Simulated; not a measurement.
The system is VClO.

```
V Cl O
1.0
     3.30000    0.00000    0.00000
     0.00000    3.78000    0.00000
     0.00000    0.00000    7.91000
V Cl O
2 2 2
Cartesian
  1.6500 0.0000 7.0019
  0.0000 1.8900 0.9081
  0.0000 0.0000 5.3163
  1.6500 1.8900 2.5937
  0.0000 0.0000 0.3623
  1.6500 1.8900 7.5477
```

Base run:

* Program: an electronic-structure code
* Functional: PBEsol
* Potentials or basis: all-electron LAPW, scalar-relativistic
* Cutoff: 379 eV
* Density cutoff: 1516 eV
* Basis error allowed: 0.002 eV/atom
* k mesh: 8 × 7 × 4
* Occupations: fermi-dirac, width 0.05 eV
* Spin: collinear spin, ferromagnetic start
* Starting moments: [2.0, 2.0, 0.0, 0.0, 0.0, 0.0] μB

Its results: pressure -2.8 GPa; net moment 4.00 μB per cell; site moments V +1.71; Cl -0.01; O -0.02 μB; largest force 0.287 eV/Å.

Q: The run is repeated on the same cell with these changes: functional from PBEsol to LDA. What comes out?

A: Pressure -6.7 GPa; net moment 4.00 μB per cell; site moments V +1.69; Cl -0.00; O -0.01 μB; largest force 0.510 eV/Å.

LDA binds more tightly than PBEsol, so the same cell stands under less pressure.

Not every run made on this cell is shown here.

Wall-clock times with 6 atoms in the input: LDA band structure, 88 s; PBEsol band structure, 98 s. They ran on 4 threads of Arm Neoverse V2. This isn't a like-for-like benchmark. The hosts were shared with other jobs. The program was a development build.
